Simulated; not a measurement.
TiSe2:

```
Se Ti
1.0
     3.53600    0.00000    0.00000
    -1.76800    3.06227    0.00000
     0.00000    0.00000    6.00400
Se Ti
2 1
Direct
  0.66667 0.33333 0.74480
  0.33333 0.66667 0.25520
  0.00000 0.00000 0.00000
```

Program: an electronic-structure code. Alike in all runs: task band structure; no spin polarisation; cell as given; smearing fermi-dirac 0.05 eV. Hardware: 2 threads of Arm Neoverse V1, with other jobs on the host.

Task: Order these runs on this cell by their wall time, lowest first.
A. level PBE; potentials or basis SPMS NC; k mesh 9 × 9 × 5; cutoff (eV) 816; points for each segment of the path 14; mesh quality not flagged
B. level PBE; potentials or basis built-in PAW; k mesh 9 × 9 × 5; cutoff (eV) 420; points for each segment of the path 14; mesh quality not flagged
C. level HSE06; potentials or basis built-in PAW; k mesh 5 × 5 × 3; cutoff (eV) 420; points for each segment of the path 4; mesh quality coarse

Result: B (5.5 s), A (16 s), C (240 s).

Caveats: some runs use coarse meshes.
